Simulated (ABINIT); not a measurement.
# HgS (Fm-3m) in ABINIT: further runs, part 2 of 2

ABINIT 10.8.3 (patched build). The steps go on from the part before.

## (4) Band structure, LDA-PZ, spin-orbit coupling, no magnetisation

Input file run.abi:

```
ndtset 2

pp_dirpath "./"
pseudos "Hg.LDA_PW-JTH.xml, S.LDA_PW-JTH.xml"

acell 7.4582533622 7.4582533622 7.4582533622
rprim
     0.0000000000     0.7071067812     0.7071067812
     0.7071067812     0.0000000000     0.7071067812
     0.7071067812     0.7071067812     0.0000000000
ntypat 2
znucl 80 16
natom 2
typat 1 2
xred
     0.0000000000     0.0000000000     0.0000000000
     0.5000000000     0.5000000000     0.5000000000

ecut 20.0
pawecutdg 40.0

ixc 2

occopt 3
tsmear 0.05 eV

nspinor 2
nspden 1
pawspnorb 1

nstep 100

iomode 3
prtwf 0
prteig 0
prtebands 0
enunit 1
prtden1 1

kptopt1 4
ngkpt1 8 8 8
nshiftk1 1
shiftk1 0.0 0.0 0.0
nband1 26
tolvrs1 1.0e-9

iscf2 -2
getden2 1
nband2 34
nbdbuf2 2
tolwfr2 1.0e-12
kptopt2 -9
ndivsm2 5
prteig2 1
prtvol2 -3
kptbounds2
     0.0000000000     0.0000000000     0.0000000000
     0.5000000000     0.0000000000     0.5000000000
     0.5000000000     0.2500000000     0.7500000000
     0.3750000000     0.3750000000     0.7500000000
     0.0000000000     0.0000000000     0.0000000000
     0.5000000000     0.5000000000     0.5000000000
     0.6250000000     0.2500000000     0.6250000000
     0.5000000000     0.2500000000     0.7500000000
     0.5000000000     0.5000000000     0.5000000000
     0.3750000000     0.3750000000     0.7500000000
```

Potentials or basis: JTH PAW LDA v2.0.

The run is started by

```console
> abinit run.abi > log 2>&1
```

run.abo:

```text
.Version 10.8.3 of ABINIT
 DATASET    1 : space group F4 3 2 (#209); Bravais cF (face-center cubic)
================================================================================
 Values of the parameters that define the memory need for DATASET  1.
     intxc =       0    ionmov =       0      iscf =      17    lmnmax =      18
     lnmax =       6     mgfft =      30  mpssoang =       3    mqgrid =    3001
     natom =       2  nloc_mem =       2    nspden =       1   nspinor =       2
    nsppol =       1      nsym =      24    n1xccc =       1    ntypat =       2
    occopt =       3   xclevel =       1
       mpw =        1283          nfft =       27000          nkpt =          32
 PAW method is used; the additional fine FFT grid is defined by:
   mgfftf=        45    nfftf =     91125
================================================================================
================================================================================

 DATASET    2 : space group F4 3 2 (#209); Bravais cF (face-center cubic)
================================================================================
 Values of the parameters that define the memory need for DATASET  2.
     intxc =       0    ionmov =       0      iscf =      -2    lmnmax =      18
     lnmax =       6     mgfft =      30  mpssoang =       3    mqgrid =    3001
     natom =       2  nloc_mem =       2    nspden =       1   nspinor =       2
    nsppol =       1      nsym =      24    n1xccc =       1    ntypat =       2
    occopt =       3   xclevel =       1
       mpw =        1283          nfft =       27000          nkpt =          87
 PAW method is used; the additional fine FFT grid is defined by:
   mgfftf=        45    nfftf =     91125
================================================================================
================================================================================

--------------------------------------------------------------------------------
------------- Echo of variables that govern the present computation ------------
[... 1414 lines left out ...]
 length scales=  7.458253362200  7.458253362200  7.458253362200 bohr
              =  3.946737709739  3.946737709739  3.946737709739 angstroms
 Eigenvalues (   eV  ) for nkpt=  87  k points:
 kpt#   1, nband= 34, wtk=  1.00000, kpt=  0.0000  0.0000  0.0000 (reduced coord)
  -8.84779   -8.84779   -2.95507   -2.95507   -2.95507   -2.95507   -1.17317   -1.17317
  -1.17040   -1.17040   -1.17040   -1.17040    2.90631    2.90631    3.13897    3.13897
   3.13897    3.13897    3.21846    3.21846   13.25094   13.25094   13.70640   13.70640
  13.70640   13.70640   13.94397   13.94397   14.96454   14.96454   15.76392   15.76392
  15.76392   15.76392
 kpt#   2, nband= 34, wtk=  1.00000, kpt=  0.0357  0.0000  0.0357 (reduced coord)
  -8.83295   -8.83295   -2.95892   -2.95892   -2.95481   -2.95481   -1.18545   -1.18545
  -1.17364   -1.17364   -1.16871   -1.16871    2.60087    2.60087    2.98064    2.98064
   3.13147    3.13147    3.74005    3.74005   12.94450   12.94450   13.55035   13.55035
  13.82394   13.82394   13.88881   13.88881   15.20397   15.20397   15.30949   15.30949
  15.90790   15.90790
 kpt#   3, nband= 34, wtk=  1.00000, kpt=  0.0714  0.0000  0.0714 (reduced coord)
  -8.78928   -8.78928   -2.97028   -2.97028   -2.95407   -2.95407   -1.22850   -1.22850
  -1.17716   -1.17716   -1.16131   -1.16131    2.17550    2.17550    2.94243    2.94243
   3.10816    3.10816    4.36989    4.36989   12.41773   12.41773   13.21033   13.21033
  13.60675   13.60675   13.70180   13.70180   15.15293   15.15293   15.71519   15.71519
[... 491 lines left out ...]
  12.03404   12.03404   14.92993   14.92993   16.29168   16.29168   18.63143   18.63143
  19.84040   19.84040
 kpt#  86, nband= 34, wtk=  1.00000, kpt=  0.3889  0.3889  0.7222 (reduced coord)
  -7.76490   -7.76490   -3.05049   -3.05049   -2.64005   -2.64005   -1.59270   -1.59270
  -1.08338   -1.08338   -0.83486   -0.83486    0.09106    0.09106    0.98915    0.98915
   3.01977    3.01977    5.29845    5.29845   10.26543   10.26543   11.78844   11.78844
  12.30730   12.30730   14.69293   14.69293   16.38400   16.38400   18.92220   18.92220
  20.37483   20.37676
 kpt#  87, nband= 34, wtk=  1.00000, kpt=  0.3750  0.3750  0.7500 (reduced coord)
  -7.78093   -7.78093   -3.02976   -3.02976   -2.58271   -2.58271   -1.52818   -1.52818
  -1.03593   -1.03593   -0.75185   -0.75185    0.25393    0.25393    0.68062    0.68062
   2.82178    2.82178    4.98802    4.98802   10.46625   10.46625   11.97729   11.97729
  12.59289   12.59289   14.53082   14.53082   16.55948   16.55948   18.93455   18.93455
  20.47933   20.48428

== END DATASET(S) ==============================================================
================================================================================

 -outvars: echo values of variables after computation  --------
            acell      7.4582533622E+00  7.4582533622E+00  7.4582533622E+00 Bohr
           etotal1    -5.2767235583E+01
            fcart1    -0.0000000000E+00 -0.0000000000E+00 -0.0000000000E+00
                      -0.0000000000E+00 -0.0000000000E+00 -0.0000000000E+00
            rprim      0.0000000000E+00  7.0710678120E-01  7.0710678120E-01
                       7.0710678120E-01  0.0000000000E+00  7.0710678120E-01
                       7.0710678120E-01  7.0710678120E-01  0.0000000000E+00
           strten1     2.5832366105E-04  2.5832366105E-04  2.5832366105E-04
                       0.0000000000E+00  0.0000000000E+00  0.0000000000E+00
           xangst      0.0000000000E+00  0.0000000000E+00  0.0000000000E+00
                       2.7907649982E+00  2.7907649982E+00  2.7907649982E+00
             xred      0.0000000000E+00  0.0000000000E+00  0.0000000000E+00
                       5.0000000000E-01  5.0000000000E-01  5.0000000000E-01
 Calculation completed.
```

What came out:

- Free energy: -1435.8696 eV
- Pressure: -7.6 GPa
- Band gap on the k mesh: none (metal or under the smearing width)
- Valence electrons inside the program's atomic spheres: Hg 9.87; S 3.46

Levels at the corners of the path, in eV from the Fermi level:
```csv
point,band 16,band 17,band 18,band 19,band 20,band 21
Γ,-1.19,-1.19,-1.19,-1.12,-1.12,8.92
X,-2.63,-2.40,-2.40,-1.86,-1.86,6.56
W,-3.33,-3.22,-3.22,2.04,2.04,5.87
K,-3.65,-1.51,-1.51,0.65,0.65,6.13
Γ,-1.19,-1.19,-1.19,-1.12,-1.12,8.92
L,0.06,0.16,0.16,2.80,2.80,4.55
U,-3.65,-1.51,-1.51,0.65,0.65,6.13
W,-3.33,-3.22,-3.22,2.04,2.04,5.87
L,0.06,0.16,0.16,2.80,2.80,4.55
K,-3.65,-1.51,-1.51,0.65,0.65,6.13
```

## (5) The runs side by side

```tsv
level	potentials or basis	spin	gap on the mesh (eV)	pressure (GPa)
BP86	JTH PAW PBE v2.0	off	none	0.1
LDA-PZ	JTH PAW LDA v2.0	off	none	-7.0
LDA-PZ	JTH PAW LDA v2.0	SOC, no magnetisation	none	-7.6
```

Alike in all rows: task band structure; cell as given; k mesh 8 × 8 × 8; cutoff (eV) 544; smearing fermi-dirac 0.05 eV.

Caveats: spin-orbit coupling is left out, which moves the levels of the heavy elements (some runs); the PAW data sets were made with another functional, which shifts forces and pressure a little (some runs).

Absolute energies hang on the potentials; compare differences alone.
